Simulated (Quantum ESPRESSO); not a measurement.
VS2:

```
V S
1.0
     3.26967    0.00000    0.00000
    -1.63483    2.83161    0.00000
     0.00000    0.00000    5.93307
V S
1 2
Direct
  0.00000 0.00000 0.00000
  0.33333 0.66667 0.23938
  0.66667 0.33333 0.76062
```

The cell is a database's computed one.

- Program: Quantum ESPRESSO 7.5
- Task: Hubbard U by linear response
- Functional: PBE
- Potentials or basis: JTH 2.0 PBE
- Cutoff: 490 eV
- Density cutoff: 2939 eV
- k mesh: 8 × 8 × 4
- Occupations: cold, width 0.272 eV
- Spin: collinear spin, ferromagnetic start
- Starting moments: [2.0, 0.0, 0.0] μB
- Hubbard terms: V d U = 2 eV
- Start of the occupations: default
- Hubbard projectors: ortho-atomic
- Mixing beta: 0.3
- Most SCF iterations: 120
- SCF threshold: 6e-10 Ry
- q mesh: 2 × 2 × 2

Q: What Hubbard parameters does linear response give?

A: U = 5.66 eV on V 3d. The values belong to these projectors, potentials and this ground state, and don't carry over to other codes.

Hubbard U from linear response:
```
site  manifold  U (eV)
   1      V-3d    5.66
```
On the first site the bare response is -1.350 and the screened one -0.155 eV⁻¹.

Eigenvalues of the final occupation matrices:
| site | spin | trace | eigenvalues |
| --- | --- | --- | --- |
| V 1 3d | 1 | 2.54 | 0.42 0.42 0.52 0.59 0.59 |
| V 1 3d | 2 | 1.13 | 0.11 0.13 0.13 0.38 0.38 |

Time and hardware: the Quantum ESPRESSO run behind this (3 atoms in its input) took 22 min of wall time on one thread of Intel Xeon Platinum 8375C (Ice Lake). The host was shared with other jobs.
